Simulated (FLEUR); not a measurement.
TlI under changes of volume

One of the cells (36.991 Å³/atom); the others are scaled copies at fixed shape and fractional positions:

```
Tl I
1.0
     4.19800    0.00000    0.00000
     0.00000    4.19800    0.00000
     0.00000    0.00000    4.19800
Tl I
1 1
Direct
  0.00000 0.00000 0.00000
  0.50000 0.50000 0.50000
```

* Program: FLEUR MaX-R8.1 (later development tree)
* Functional: LDA
* Potentials or basis: all-electron
* Basis: FLAPW
* Kmax: 4.1 1/bohr
* k mesh: 6 × 6 × 6
* Occupations: fermi-dirac, width 0.05 eV
* Spin: no spin polarisation

```csv
volume (Å³/atom),energy over the lowest point (meV/atom),gap on the mesh (eV)
34.772,0.00,1.25
35.511,5.33,1.33
36.991,21.82,1.47
38.471,44.32,1.60
39.211,?,?
```

Problem. What does the run at 39.211 Å³/atom give?

Solution. Energy over the lowest point 57.43 meV/atom; gap on the mesh 1.65 eV.

Worked out: A Birch-Murnaghan fit of order 2 (a polynomial in V^(-2/3)) to the other rows has no minimum within the range. It gives 57.53 meV/atom at 39.211 Å³/atom, against the run's 57.43. A straight line through the other rows of the gap, of slope 3.45 eV per unit of ln V, extrapolates to 1.67 eV, against the run's 1.65.

Energies are extrapolated to zero smearing.

Caveats: spin-orbit coupling is left out, which as a rule narrows the gap of such compounds by several tenths of an eV.

A mesh can miss the band edges.

Timing: 5 timed runs behind this (LDA equation of state; inputs of 2 atoms) took 94 s to 2 min of wall time each (median 1.8 min), on one thread of Intel Xeon at 2.5 GHz (Skylake/Cascade Lake). Launch command: `inpgen -f crystal.txt -profile fastHighL; fleur_MPI`. The hosts were shared with other jobs, which can slow a run.
